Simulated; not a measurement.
Theory: DFT PBE, scalar-relativistic, plane waves, PAW. Cutoff 420 eV, Γ-centred meshes of about 0.25 Å⁻¹ or finer for metals and 0.3 Å⁻¹ for insulators (2π included), Gaussian smearing. No spin polarisation.

A is a structure of BeSe on record, a cell as deposited in COD. B is the lowest cell that a search over 30 trial structures found without seeing A, relaxed at this level.

A.

Space group F-43m (No. 216). a = 5.070 Å, b = 5.070 Å, c = 5.070 Å, α = 90.00°, β = 90.00°, γ = 90.00°
```
atom  site  symmetry       x       y       z
  Be    4a      -43m  0.0000  0.0000  0.0000
  Se    4d      -43m  0.2500  0.2500  0.7500
```

B.

Space group F-43m (No. 216). a = 5.179 Å, b = 5.179 Å, c = 5.179 Å, α = 90.00°, β = 90.00°, γ = 90.00°
```csv
atom,site,symmetry,x,y,z
Be,4b,-43m,0.5000,0.0000,0.0000
Se,4d,-43m,0.2500,0.2500,0.7500
```

Question: Did the search find A's structure, and how do the energies compare once A is relaxed?

Answer: A relaxes into the same structure; its volume changes by 6.5 % to 17.35 Å³/atom. The two are level, and the search found it.

Some structure types and database cells were kept out of the candidates from the start, so a known form may be missing.

Time and hardware: 3 of the runs behind this (PBE cell relaxation; inputs of 2 atoms) took 3.1 to 5 s of wall time each, on one thread of Intel Xeon Platinum 8259CL (Skylake/Cascade Lake). Launch command: `dft run input.yaml --threads 1 --pin off --max-ram 2560MiB --backend cpu --events-out ev --progress --plain --runs-dir out`. The hosts were shared, and the program was a development build.
